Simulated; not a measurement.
The system is Hf2H2Pd.

```xyz
5
Lattice="-1.6204 1.6204 6.0309 1.6204 -1.6204 6.0309 1.6204 1.6204 -6.0309" Properties=species:S:1:pos:R:3 pbc="T T T"
Hf    0.0000    0.0000    4.3258
Hf    0.0000    0.0000    7.7360
Pd    0.0000    0.0000    0.0000
H     1.6204    0.0000    3.0155
H     0.0000    1.6204    3.0155
```

The cell comes from a database or a generator and needn't be the stable form of this composition.

| Property | Result |
| --- | --- |
| Program | unnamed code |
| Task | relaxation of cell and atoms |
| Functional | r2SCAN |
| Dispersion | D3(BJ) |
| Potentials or basis | built-in PAW |
| Cutoff | 500 eV (not typed: the program's choice for these potentials) |
| k mesh | 11 × 11 × 11 |
| Occupations | fermi-dirac, width 0.05 eV |
| Spin | no spin polarisation |

At the start: volume 12.67 Å³/atom.

Problem. How do energy, volume and symmetry change on relaxing?

Solution. It ends after 6 steps and the volume is 12.29 Å³/atom (-3.0 %); space group I4/mmm (No. 139, to 0.05 Å).

Step by step:
```tsv
step	energy change (eV)	largest force (eV/Å)	volume (Å³)
1	0.0000	0.1080	63.35
2	-0.0256	0.0293	61.75
3	-0.0264	0.0056	61.52
4	-0.0267	0.0014	61.44
5	-0.0269	0.0010	61.46
6	-0.0259	0.0004	61.46
```

Final structure:
```yaml
crystal:
  lattice:
    - [-1.59074, 1.59074, 6.07223]
    - [1.59074, -1.59074, 6.07223]
    - [1.59074, 1.59074, -6.07223]
  atoms:
    - { symbol: Hf, position: [0.35736, 0.35736, 0.00000] }
    - { symbol: Hf, position: [0.64264, 0.64264, 0.00000] }
    - { symbol: Pd, position: [0.00000, 0.00000, 0.00000] }
    - { symbol: H, position: [0.25000, 0.75000, 0.50000] }
    - { symbol: H, position: [0.75000, 0.25000, 0.50000] }
```

Caveat: the plane-wave basis is chosen anew once the cell has moved, so the energies of steps on either side of that aren't comparable; pairwise dispersion overbinds metals, which lowers pressure and volume; the PAW data sets come from PBE, with cores solved anew for the run's functional, which leaves a small shift of forces and pressure; the dispersion damping was fitted for another functional or another form of the correction.

Cost: the r2SCAN+D3(BJ) cell relaxation behind this (5 atoms in its input) took 2.6 min of wall time on 2 threads of AMD EPYC 7R43 (Zen 3), with a peak memory of 0.77 GiB. Command: `dft run input.yaml --threads 2 --pin off --max-ram 5632MiB --backend cpu --events-out ev --progress --plain --runs-dir out`. The host was shared, and the program was a development build.
